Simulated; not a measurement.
MoSe2:

```
CELL_PARAMETERS angstrom
1.66007 0.95844 6.85979
-1.66007 0.95844 6.85979
0.00000 -1.91688 6.85979
ATOMIC_POSITIONS crystal
Mo 0.66676 0.66676 0.66676
Se 0.25306 0.25306 0.25306
Se 0.41384 0.41384 0.41384
```

Measurements of this composition are mostly on another form, of space group No. 194.

Base run:

| Item | Value |
| --- | --- |
| Program | unnamed code |
| Functional | PBEsol |
| Potentials or basis | all-electron LAPW, scalar-relativistic |
| Cutoff | 263 eV (chosen from the basis error) |
| Basis error allowed | 0.002 eV/atom |
| k mesh | 9 × 9 × 9 |
| Occupations | fermi-dirac, width 0.05 eV |
| Spin | no spin polarisation |

Its results: band gap on the k mesh 1.17 eV, indirect (least direct gap 1.43 eV); pressure -2.9 GPa; largest force 0.129 eV/Å.

Question: After a change of settings the same cell gave: band gap on the k mesh 1.15 eV, indirect (least direct gap 1.43 eV); pressure -5.2 GPa; largest force 0.333 eV/Å. Which change was it?
A. functional from PBEsol to LDA
B. functional from PBEsol to r2SCAN
C. functional from PBEsol to PBE
D. functional from PBEsol to PBE; basis error allowed from 0.002 eV/atom to 0.001 eV/atom

Answer: A.

LDA binds more tightly than PBEsol, so the same cell stands under less pressure.

Wall time of the runs with 3 atoms in the input: PBE band structure, 42 s; PBE single point, 42 s; LDA band structure, 45 s; r2SCAN band structure, 45 s; PBEsol band structure, 51 s. They ran on 2 threads of Intel Xeon 6975P-C (Granite Rapids). This isn't a like-for-like benchmark. The hosts were shared with other jobs. The program was a development build.
